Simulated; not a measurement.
EuMg2Sb2:

```
CELL_PARAMETERS angstrom
4.69500 0.00000 0.00000
-2.34750 4.06599 0.00000
0.00000 0.00000 7.72400
ATOMIC_POSITIONS crystal
Eu 0.00000 0.00000 0.00000
Sb 0.33333 0.66667 0.25290
Sb 0.66667 0.33333 0.74710
Mg 0.66667 0.33333 0.36920
Mg 0.33333 0.66667 0.63080
```

Base run:

| Item | Value |
| --- | --- |
| Program | unnamed code |
| Functional | r2SCAN |
| Potentials or basis | built-in PAW |
| Cutoff | 500 eV (not typed: the program's choice for these potentials) |
| k mesh | 7 × 7 × 4 |
| Occupations | fermi-dirac, width 0.05 eV |
| Spin | collinear spin, ferromagnetic start |
| Starting moments | [7.0, 0.0, 0.0, 0.0, 0.0] μB |

Its results: band gap on the k mesh 0.13 eV, indirect (least direct gap 0.34 eV); pressure 0.1 GPa; net moment 7.00 μB per cell; site moments Eu +6.92; Sb -0.03; Mg -0.01 μB; largest force 0.033 eV/Å.

Problem. The run is repeated on the same cell with these changes: functional from r2SCAN to PBEsol; cutoff from 500 eV (not typed: the program's choice for these potentials) to 420 eV (not typed: the program's choice for these potentials). What comes out?

Solution. Band gap on the k mesh none (metal or under the smearing width); pressure -1.3 GPa; net moment 7.00 μB per cell; site moments Eu +6.85; Sb -0.02; Mg -0.00 μB; largest force 0.191 eV/Å.

r2SCAN gives the wider gap, since meta-GGAs in the generalised Kohn-Sham scheme recover part of the derivative discontinuity.

Caveats: spin-orbit coupling is left out, which moves the levels of the heavy elements; a cell with one magnetic atom can't hold antiferromagnetic order, which such compounds often take; without U or exact exchange the f levels are misplaced, which can close gaps and shift moments and volumes; the PAW data sets come from PBE, with cores solved anew for the run's functional, which leaves a small shift of forces and pressure; the density of states is complete only up to the lowest level of the last band computed; the magnetic or orbital state may not be the lowest (some runs); odd divisions of the mesh miss points on the zone boundary, where band edges often lie, so the gap on the mesh can be too wide (some runs).

A k mesh can miss the band edges.

Timing: of two timed runs behind this (inputs of 5 atoms), the shorter took 41 s of wall time and the longer 87 s, on 2 threads of Arm Neoverse V2. Launch command: `dft run input.yaml --threads 2 --pin off --max-ram 5632MiB --backend cpu --events-out ev --progress --plain --runs-dir out`. The hosts were shared, and the program was a development build.
